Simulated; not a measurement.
K2Pb3C3O9F2: do the settings matter for the field gradients?

Cell: a Materials Project structure (computed, not necessarily an observed phase), taken as it stands.

```cif
data_K2Pb3C3O9F2
_symmetry_space_group_name_H-M 'P6_3/mmc'
_symmetry_Int_Tables_number 194
_cell_length_a 5.3761
_cell_length_b 5.3761
_cell_length_c 23.6209
_cell_angle_alpha 90.000
_cell_angle_beta 90.000
_cell_angle_gamma 120.000
loop_
_atom_site_label
_atom_site_type_symbol
_atom_site_symmetry_multiplicity
_atom_site_Wyckoff_symbol
_atom_site_fract_x
_atom_site_fract_y
_atom_site_fract_z
K K 4 f 0.3333 0.6667 0.8468
Pb5 Pb 2 c 0.6667 0.3333 0.7500
Pb7 Pb 4 f 0.6667 0.3333 0.9519
C11 C 4 e 0.0000 0.0000 0.9348
C15 C 2 b 0.0000 0.0000 0.7500
O17 O 12 k 0.7200 0.8600 0.9351
O29 O 6 h 0.7202 0.8601 0.7500
F F 4 f 0.6667 0.3333 0.8542
```

One atom of each set is listed.

Reference run. Method: Kohn–Sham DFT, PBE, plane waves and PAW, scalar-relativistic, 420 eV cutoff, Γ-centred 5×5×1 k-points, Fermi–Dirac smearing 0.02 eV.

**Question.** The input is changed as follows: `kpoints.mp_grid.grid`: [5, 5, 1] → [1, 1, 1]; `scf.max_iter`: not typed → 100. What happens to V_zz (10²¹ V/m²) and η?

**Answer.** 

| site | V_zz reference | η reference | V_zz changed | η changed |
| --- | --- | --- | --- | --- |
| K | -1.93 | 0.00 | -0.46 | 0.00 |
| Pb5 | 8.55 | 0.00 | 21.6 | 0.00 |
| Pb7 | -1.12 | 0.00 | 18.86 | 0.00 |
| C11 | 2.48 | 0.00 | 2.62 | 0.00 |
| C15 | 2.61 | 0.00 | 2.87 | 0.00 |
| O17 | 10.82 | 0.63 | 9.06 | 0.42 |
| O29 | 10.83 | 0.64 | 8.91 | 0.35 |
| F | 8.05 | 0.00 | 8.55 | 0.00 |

The largest change of V_zz is on Pb7, from -1.12 to 18.86. In per cent, |V_zz| changes by -76 on K, +153 on Pb, +6 to +10 on C, -18 to -16 on O, +6 on F (all sites that start above 0.5, bar those whose gradient vanishes or changes sign or whose main axis turns by over 40°). Where |V_zz| stays above 0.1, η moves most on O29, from 0.64 to 0.35. V_zz changes sign on Pb7 (same axis). At these positions the changed run has forces up to 1.6 eV/Å, so its atoms aren't at their own equilibrium. SCF iterations: 8 and 9. The changed input holds the Γ point alone as its k-mesh, so its numbers aren't properties of the crystal.

On the reference run: The largest force is 0.4 eV/Å, so the atoms aren't at the calculated equilibrium and relaxing them would move these values. Spin–orbit coupling is left out, which by the program's warning shifts gradients at and beside heavy atoms such as Pb by some per cent, and by up to a factor of two.

Of two timed runs behind this (inputs of 38 atoms), the shorter took 16 s of wall time and the longer 72 s, on one thread of Arm Neoverse V1. Launch command: `dft run input.yaml --threads 1 --pin off --max-ram 3072MiB --backend cpu --events-out ev --progress --plain --runs-dir out`. The hosts were shared, and the program was a development build.
